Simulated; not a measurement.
## YSn3 under changes of volume

One of the cells (27.889 Å³/atom); the others are scaled copies at fixed shape and fractional positions:

```
Sn Y
1.0
     0.00000    3.82079    3.82079
     3.82079    0.00000    3.82079
     3.82079    3.82079    0.00000
Sn Y
3 1
Direct
  0.75000 0.75000 0.75000
  0.25000 0.25000 0.25000
  0.50000 0.50000 0.50000
  0.00000 0.00000 0.00000
```

The cell comes from a database or a generator and needn't be the stable form of this composition.

| Quantity | Value |
| --- | --- |
| Program | unnamed code |
| Functional | PBE |
| Potentials or basis | built-in PAW |
| Cutoff | 420 eV (not typed: the program's choice for these potentials) |
| k mesh | 6 × 6 × 6 |
| Occupations | fermi-dirac, width 0.05 eV |
| Spin | no spin polarisation |

```tsv
volume (Å³/atom)	energy over the lowest point (meV/atom)	pressure (GPa)
26.215	24.31	4.3
26.773	11.81	2.9
27.331	3.89	1.6
27.889	0.09	0.5
28.447	0.00	-0.5
29.004	?	?
29.562	9.56	-2.3
```

Question: What does the run at 29.004 Å³/atom give?

Answer: Energy over the lowest point 3.27 meV/atom; pressure -1.4 GPa.

Worked out: A Birch-Murnaghan fit of order 3 (a polynomial in V^(-2/3)) to the other rows has its minimum at 28.18 Å³/atom with B0 = V·E''(V) = 51 GPa and B' = 4.2. It gives 3.27 meV/atom at 29.004 Å³/atom, against the run's 3.27, and -dE/dV = -1.4 GPa, against -1.4.

Energies are extrapolated to zero smearing.

Run times: 7 timed runs behind this (PBE single point; inputs of 4 atoms) took 1.4 to 2.1 s of wall time each (median 1.6 s), on 2 threads of Arm Neoverse V2. Launch command: `dft run input.yaml --threads 2 --pin off --max-ram 5120MiB --backend cpu --events-out ev --progress --plain --runs-dir out`. The hosts were shared, and the program was a development build.
